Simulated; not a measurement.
## ScAs: changes ranked by their effect on the pressure

```yaml
crystal:
  lattice:
    - [0.00000, 2.74350, 2.74350]
    - [2.74350, 0.00000, 2.74350]
    - [2.74350, 2.74350, 0.00000]
  atoms:
    - { symbol: Sc, position: [0.00000, 0.00000, 0.00000] }
    - { symbol: As, position: [0.50000, 0.50000, 0.50000] }
```

Atoms are numbered in the order listed.

The cell is COD entry 9008711, as deposited and not checked against the literature; nothing was relaxed. It differs from other determinations.

Computed with an electronic-structure code, DFT, PBE, all-electron LAPW, scalar-relativistic.

Sampling and basis: a Γ-centred 10×10×10 k mesh, Fermi–Dirac smearing of 0.03 eV, basis error target 0.5 meV/atom, no spin polarisation.

In this reference run the pressure is -0.2 GPa (positive in compression). Each change below is made alone, on the same k mesh, with fractional coordinates held unless an atom is moved; x, y and z are the Cartesian axes.

One change shifts the pressure by +2.7 GPa. Which?
A. volume scaled by 0.97
B. functional r2scan
C. no relativity
D. functional pbesol
E. spin-orbit coupling on
F. functional lda

A. The others give: functional lda, -6.1 GPa; functional r2scan, -0.4 GPa; spin-orbit coupling on, 0.0 GPa; functional pbesol, -3.4 GPa; no relativity, +0.5 GPa.

Timing: 7 timed runs behind this (inputs of 2 atoms) needed 10 s to 1.7 min of wall time each (median 11 s), on one thread (processor not recorded). The program was a development build.
